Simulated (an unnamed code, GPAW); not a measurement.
## A script for KCdCO3F (GLLB-SC)

These are simulated results from GPAW 26.7.0, not measurements. The cell began as a measured structure and was relaxed with r2SCAN in plane waves (unnamed code). All runs are without spin polarisation.

It is hexagonal, P-6m2 (No. 187); conventional cell a = 5.042 Å, c = 4.424 Å, 13.91 Å³ an atom. K is surrounded by 6 O at 2.75 Å and 3 F at 2.91 Å; Cd is surrounded by 2 F at 2.21 Å and 6 O at 2.53 Å; C is surrounded by 3 O at 1.28 Å; O is surrounded by 1 C at 1.28 Å and 2 Cd at 2.53 Å and 2 K at 2.75 Å; F is surrounded by 2 Cd at 2.21 Å and 3 K at 2.91 Å.

GLLB-SC is a model potential. Its fundamental gap is the Kohn-Sham gap plus a derivative discontinuity, which the script evaluates at the band edges among the listed k points. Its total energy isn't variational and serves nothing here.

The script, run.py:

```python
import json
from ase import Atoms
from gpaw import GPAW, PW, FermiDirac

atoms = Atoms(['K', 'Cd', 'C', 'O', 'O', 'O', 'F'],
              cell=[[5.04192905, 0.0, 0.0], [-2.52096452, 4.36643864, 0.0], [0.0, 0.0, 4.42406428]],
              scaled_positions=[[0.0, 0.0, 0.0], [0.666666667, 0.333333333, 0.5], [0.333333333, 0.666666667, 0.5], [0.186413496, 0.372826992, 0.5], [0.186413496, 0.813586504, 0.5], [0.627173008, 0.813586504, 0.5], [0.666666667, 0.333333333, 0.0]],
              pbc=True)
calc = GPAW(mode=PW(400), xc='GLLBSC', kpts={'size': (6, 6, 6), 'gamma': True},
            occupations=FermiDirac(0.02), maxiter=100, legacy_gpaw=True, txt='gpaw.txt')
atoms.calc = calc
res = {'energy': atoms.get_potential_energy(force_consistent=True)}
res['electrons'] = calc.get_number_of_electrons()
res['k'] = calc.get_ibz_k_points().tolist()
res['levels'] = [calc.get_eigenvalues(kpt=i).tolist() for i in range(len(res['k']))]
points = [[0.0, 0.0, 0.0], [0.5, 0.0, 0.0], [0.333333, 0.333333, 0.0], [0.0, 0.0, 0.5], [0.5, 0.0, 0.5], [0.333333, 0.333333, 0.5]]
bands = calc.fixed_density(kpts=points, symmetry='off', nbands=round(res['electrons']) // 2 + 6, convergence={'bands': -2}, txt='bands.txt')
res['points'] = [bands.get_eigenvalues(kpt=i).tolist() for i in range(len(points))]
homo, lumo = bands.get_homo_lumo()
potential = calc.hamiltonian.xc.response.calculate_discontinuity_potential(homo, lumo)
res['discontinuity'] = bands.hamiltonian.xc.response.calculate_discontinuity(potential)
json.dump(res, open('results.json', 'w'))
print('free energy (eV):', round(res['energy'], 5))
```

Command: `python run.py`.

The log gpaw.txt, trimmed of paths, versions and times, then the last line on the terminal. An iter line gives the energy in eV and the logarithms of the changes of orbitals (plane waves alone) and density (c: converged):

```
___ ___ ___ _ _ _
 |   |   |_  | | | |

 | | | | | . | | | |

 |__ |  _|___|_____|  26.7.0
 |___|_|

Input parameters:
  kpts: {gamma: True,
         size: (6, 6, 6)}
  maxiter: 100
  mode: {ecut: 400.0,
         name: pw}
  occupations: {fixmagmom: False,
                name: fermi-dirac,
                width: 0.02}
  xc: GLLBSC

System changes: positions, numbers, cell, pbc, initial_charges, initial_magmoms

Initialize ...

species:
  K:
    name:    Potassium
    Z:       19.0
    valence: 9
    core:    10
    charge:  0.0  # [|e|]
    compensation charges:
      type: gauss
      rc: 0.35  # [Å]
      lmax: 2
    cutoffs:
      filter: 1.91  # [Å]
      core: 1.27  # [Å]
    projectors
    | kind |    occ | energy [eV] | rcut [Å] |

    |------|--------|-------------|----------|

    |   3s |  2.000 |     -35.517 |    1.122 |

    |   4s |  1.000 |      -3.176 |    1.122 |

    |   3p |  6.000 |     -18.819 |    1.106 |

    |    p |        |       8.392 |    1.106 |

    |    d |        |       0.000 |    0.937 |

    Using partial waves for K as LCAO basis

  Cd:
    name:    Cadmium
    Z:       48.0
    valence: 12
    core:    36
    charge:  0.0  # [|e|]
    compensation charges:
      type: gauss
      rc: 0.38  # [Å]
      lmax: 2
    cutoffs:
      filter: 2.12  # [Å]
      core: 2.62  # [Å]
    projectors
    | kind |    occ | energy [eV] | rcut [Å] |

    |------|--------|-------------|----------|

    |   5s |  2.000 |      -8.047 |    1.191 |

    |   5p |  0.000 |      -3.235 |    1.228 |

    |   4d | 10.000 |     -14.478 |    1.164 |

    |    s |        |      19.165 |    1.191 |

    |    p |        |      23.976 |    1.228 |

    |    d |        |      12.733 |    1.164 |

    Using partial waves for Cd as LCAO basis

  C:
    name:    Carbon
    Z:       6.0
    valence: 4
    core:    2
    charge:  0.0  # [|e|]
    compensation charges:
      type: gauss
      rc: 0.20  # [Å]
      lmax: 2
    cutoffs:
      filter: 1.14  # [Å]
      core: 1.14  # [Å]
    projectors
    | kind |    occ | energy [eV] | rcut [Å] |

    |------|--------|-------------|----------|

    |   2s |  2.000 |     -16.165 |    0.635 |

    |   2p |  2.000 |      -7.173 |    0.635 |

    |    s |        |      11.046 |    0.635 |

    |    p |        |      20.038 |    0.635 |

    |    d |        |       0.000 |    0.635 |

    Using partial waves for C as LCAO basis

  O:
    name:    Oxygen
    Z:       8.0
    valence: 6
    core:    2
    charge:  0.0  # [|e|]
    compensation charges:
      type: gauss
      rc: 0.21  # [Å]
      lmax: 2
    cutoffs:
      filter: 1.17  # [Å]
      core: 0.83  # [Å]
    projectors
    | kind |    occ | energy [eV] | rcut [Å] |

    |------|--------|-------------|----------|

    |   2s |  2.000 |     -28.986 |    0.688 |

    |   2p |  4.000 |     -13.358 |    0.598 |

    |    s |        |      -1.774 |    0.688 |

    |    p |        |      13.853 |    0.598 |

    |    d |        |       0.000 |    0.619 |

    Using partial waves for O as LCAO basis

  F:
    name:    Fluorine
    Z:       9.0
    valence: 7
    core:    2
    charge:  0.0  # [|e|]
    compensation charges:
      type: gauss
[... 25 lines left out ...]
 (Square brackets indicate name in SCF output, whereas a 'c' in
 the SCF output indicates the quantity has converged.)

Symmetries present (total): 2

  ( 1  0  0)  ( 1  0  0)
  ( 0  1  0)  ( 0  1  0)
  ( 0  0  1)  ( 0  0 -1)

216 k-points: 6 x 6 x 6 Monkhorst-Pack grid + [1/12,1/12,1/12]
80 k-points in the irreducible part of the Brillouin zone
       k-points in crystal coordinates                weights
   0:     0.00000000    0.00000000    0.00000000          1/216
   1:     0.00000000    0.00000000    0.16666667          2/216
   2:     0.00000000    0.00000000    0.33333333          2/216
   3:     0.00000000    0.00000000    0.50000000          1/216
   4:     0.00000000    0.16666667    0.00000000          2/216
   5:     0.00000000    0.16666667    0.16666667          4/216
   6:     0.00000000    0.16666667    0.33333333          4/216
   7:     0.00000000    0.16666667    0.50000000          2/216
   8:     0.00000000    0.33333333    0.00000000          2/216
   9:     0.00000000    0.33333333    0.16666667          4/216
          ...
  79:     0.50000000    0.50000000    0.50000000          1/216

Wave functions: Plane wave expansion
  Cutoff energy: 400.000 eV
  Number of coefficients (min, max): 1737, 1788
  Pulay-stress correction: 0.000000 eV/Ang^3 (de/decut=0.000000)
  Using FFTW library
  ScaLapack parameters: grid=1x1, blocksize=None
  Wavefunction extrapolation:
    Improved wavefunction reuse through dual PAW basis

Occupation numbers: Fermi-Dirac:
  width: 0.0200  # eV

Eigensolver
   Davidson(niter=2)

Densities:
  Coarse grid: 24*24*21 grid
  Fine grid: 48*48*42 grid
  Total Charge: 0.000000

Density mixing:
  Method: separate
  Backend: msr1
  Linear mixing parameter: 0.05
  old densities: 10
  Width of damping distribution: 1.1
  Damping of long wavelength oscillations: 20

Hamiltonian:
  XC and Coulomb potentials evaluated on a 48*48*42 grid
  Using the GLLBSC Exchange-Correlation functional
  External potential:
    NoExternalPotential

XC parameters: GLLBSC functional being used consists of
  -----------------------------------------------------------------------
  | Weight | Module     | Description                                   |

  -----------------------------------------------------------------------
  |  1.000 | SCREENING  | GGA_X_PBE_SOL with 2 nearest neighbor stencil |

  |  1.000 | RESPONSE   | eps=0.0500 eV                                 |

  |  1.000 | XC         | GGA_C_PBE_SOL with 2 nearest neighbor stencil |

  -----------------------------------------------------------------------

Total number of cores used: 1

Number of atoms: 7
Number of atomic orbitals: 34
Number of bands in calculation: 34
Number of valence electrons: 50
Bands to converge: occupied

... initialized

Initializing position-dependent things.

Density initialized from atomic densities
Creating initial wave functions:
  34 bands from LCAO basis set
Positions:
   0 K      0.000000    0.000000    0.000000    ( 0.0000,  0.0000,  0.0000)
   1 Cd     2.520965    1.455480    2.212032    ( 0.0000,  0.0000,  0.0000)
   2 C      0.000000    2.910959    2.212032    ( 0.0000,  0.0000,  0.0000)
   3 O      0.000000    1.627926    2.212032    ( 0.0000,  0.0000,  0.0000)
   4 O     -1.111139    3.552476    2.212032    ( 0.0000,  0.0000,  0.0000)
   5 O      1.111139    3.552476    2.212032    ( 0.0000,  0.0000,  0.0000)
   6 F      2.520965    1.455480    0.000000    ( 0.0000,  0.0000,  0.0000)

Unit cell:
           periodic     x           y           z      points  spacing
  1. axis:    yes    5.041929    0.000000    0.000000    24     0.1819
  2. axis:    yes   -2.520965    4.366439    0.000000    24     0.1819
  3. axis:    yes    0.000000    0.000000    4.424064    21     0.2107

  Lengths:   5.041929   5.041929   4.424064
  Angles:   90.000000  90.000000 120.000000

Effective grid spacing dv^(1/3) = 0.2004

iter:   1   -44.366783
iter:   2   -41.692064   -0.85  -1.01
iter:   3   -37.112982   -0.62  -1.03
iter:   4   -35.140210   -1.17  -1.28
iter:   5   -35.449353   -1.28  -1.44
iter:   6   -34.621961   -2.20  -1.79
iter:   7   -34.669891   -3.17  -1.99
iter:   8   -34.786550   -2.72  -2.18
iter:   9   -34.845196   -3.89  -2.89
iter:  10   -34.824398   -4.96  -2.97
iter:  11   -34.815844   -5.39  -3.64
iter:  12   -34.817441c  -6.52  -4.07c
iter:  13   -34.817203c  -7.17  -4.57c
iter:  14   -34.817022c  -8.35c -4.97c

Converged after 14 iterations.

Energy contributions relative to reference atoms: (reference = -178291.219144)

Kinetic:        +55.443783
Potential:      -41.321415
External:        +0.000000
XC:             -48.329635
Entropy (-ST):   -0.000000
Local:           -0.609755
SIC:             +0.000000
--------------------------
Free energy:    -34.817022
Extrapolated:   -34.817022

GLLBSC response reference energy: -0.05578 eV (from HOMO)

Showing only first 2 kpts
 Kpt  Band  Eigenvalues  Occupancy
  0    23     -1.27516    2.00000
  0    24     -0.05585    2.00000
  0    25      3.09969    0.00000
  0    26      7.06134    0.00000

  1    23     -1.27684    2.00000
  1    24     -0.06002    2.00000
  1    25      3.47571    0.00000
  1    26      6.91346    0.00000

Fermi level: 1.79157

Gap: 3.156 eV
Transition (v -> c):
  (s=0, k=0, n=24, [0.00, 0.00, 0.00]) -> (s=0, k=0, n=25, [0.00, 0.00, 0.00])
No difference between direct/indirect transitions

free energy (eV): -34.81702
```

The gap in the log is over the mesh alone; results.json adds the listed points. GLLB-SC gives a gap of 4.32 eV (3.156 eV Kohn-Sham over the listed points plus 1.169 eV discontinuity). On the same cell, plane-wave PBE (unnamed code, 6×6×6 k points and the special points) gives a gap of 2.03 eV and r2SCAN a gap of 2.68 eV; on shared hosts these took about 13 and 29 core-seconds on the 7-atom cell. Semilocal gaps usually lie below measured ones.

The runs are scalar-relativistic, without spin-orbit coupling.
